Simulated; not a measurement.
Calculated with an electronic-structure code: CeScSi, relaxation

input.yaml:

```yaml
crystal:
  lattice:
    - [0.0, 4.26771, 0.0]
    - [4.26771, 0.0, 0.0]
    - [2.133855, 2.133855, -7.839868]
  atoms:
    - { symbol: Sc, position: [0.5, 0.0, 0.0] }
    - { symbol: Sc, position: [0.0, 0.5, 0.0] }
    - { symbol: Ce, position: [0.326, 0.326, 0.348] }
    - { symbol: Ce, position: [0.674, 0.674, 0.652] }
    - { symbol: Si, position: [0.124, 0.124, 0.752] }
    - { symbol: Si, position: [0.876, 0.876, 0.248] }
kpoints:
  mp_grid: { grid: [6, 6, 6], shift: [0, 0, 0] }
magnetization:
  spin_polarized: false
scf:
  occupations: { method: fermi_dirac }
  lower_state_search: "off"
hamiltonian:
  pseudopotentials: { kind: paw }
  xc: pbe
basis:
  ecutwfc: 420
  fft_grid_basis: typed
relax:
  max_steps: 80
  cell: { p_target: 0.0 }
output:
  forces: true
  stress: true
  eigenvalues: true
  bader: true
  populations: true
  elf: true
  write_potential: true
  volumetric_format: npy
  dos:
    e_range: [-12, 8]
    de: 0.05
    projected: { site_lists: { Ce: [Ce], Sc: [Sc], Si: [Si] } }
checkpoint:
  read: saved_state
```

Launch command:

```bash
dft run input.yaml --threads 2 --pin off --max-ram 3584MiB --backend cpu --events-out ev --progress --plain --runs-dir out
```

Origin of the cell: a database entry, scaled a little.

The smearing width isn't typed, so it takes its default of 0.1 eV.

The saved state is a converged single point of the same cell.

Steps («new basis» is an SCF on plane waves selected anew at the same cell):

```json
{"step": "1", "ΔF (meV/atom)": "0.0", "max force component (eV/Å)": "0.361", "P (GPa)": "-0.04", "volume (Å³)": "142.79", "SCF iterations": "6", "step was": "accepted"}
{"step": "2", "ΔF (meV/atom)": "-2.7", "max force component (eV/Å)": "0.237", "P (GPa)": "0.00", "volume (Å³)": "141.60", "SCF iterations": "8", "step was": "accepted"}
{"step": "3", "ΔF (meV/atom)": "-4.3", "max force component (eV/Å)": "0.004", "P (GPa)": "0.01", "volume (Å³)": "141.93", "SCF iterations": "7", "step was": "accepted"}
{"step": "4", "ΔF (meV/atom)": "-4.3", "max force component (eV/Å)": "0.002", "P (GPa)": "0.00", "volume (Å³)": "141.93", "SCF iterations": "6", "step was": "accepted"}
{"step": "5", "ΔF (meV/atom)": "-4.3", "max force component (eV/Å)": "0.002", "P (GPa)": "0.00", "volume (Å³)": "141.93", "SCF iterations": "8", "step was": "new basis"}
```

Step 1, with forces in eV/Å:

```xyz
6
Lattice="0.000 4.268 0.000 4.268 0.000 0.000 2.134 2.134 -7.840" Properties=species:S:1:pos:R:3:forces:R:3 pbc="T T T" step=1
Sc    0.000    2.134    0.000    0.000    0.000    0.000
Sc    2.134    0.000    0.000    0.000    0.000    0.000
Ce    2.134    2.134   -2.728    0.000    0.000   -0.361
Ce    4.268    4.268   -5.112    0.000    0.000    0.361
Si    2.134    2.134   -5.896    0.000    0.000   -0.022
Si    4.268    4.268   -1.944    0.000    0.000    0.022
```

Step 2, with forces in eV/Å:

```xyz
6
Lattice="0.000 4.249 0.000 4.249 0.000 0.000 2.125 2.125 -7.842" Properties=species:S:1:pos:R:3:forces:R:3 pbc="T T T" step=2
Sc    0.000    2.125    0.000    0.000    0.000    0.000
Sc    2.125    0.000    0.000    0.000    0.000    0.000
Ce    2.125    2.125   -2.837    0.000    0.000    0.237
Ce    4.249    4.249   -5.005    0.000    0.000   -0.237
Si    2.125    2.125   -5.908    0.000    0.000   -0.045
Si    4.249    4.249   -1.934    0.000    0.000    0.045
```

Step 5, with forces in eV/Å:

```xyz
6
Lattice="0.000 4.247 0.000 4.247 0.000 0.000 2.124 2.124 -7.867" Properties=species:S:1:pos:R:3:forces:R:3 pbc="T T T" step=5
Sc    0.000    2.124    0.000    0.000    0.000    0.000
Sc    2.124    0.000    0.000    0.000    0.000    0.000
Ce    2.124    2.124   -2.807    0.000    0.000    0.000
Ce    4.247    4.247   -5.060    0.000    0.000    0.000
Si    2.124    2.124   -5.929    0.000    0.000   -0.002
Si    4.247    4.247   -1.938    0.000    0.000    0.002
```

```
Free energy lowered by  : 4.3 meV/atom
Volume change           : -0.60 %
Final pressure          : 0.00 GPa
Relaxation steps listed : 5
Gap on the mesh         : none (metal)
```

Caveats: f shells without a U or exact exchange are poorly placed; no spin polarisation, so a magnetic state may lie lower; no spin-orbit coupling, though heavy elements are present; the relaxation held the start's symmetry, so the end may be a saddle point.

The run took 57 s on 2 threads of Intel(R) Xeon(R) Platinum 8375C CPU @ 2.90GHz (Ice Lake) (shared host), peak memory 0.6 GiB, from a saved density.
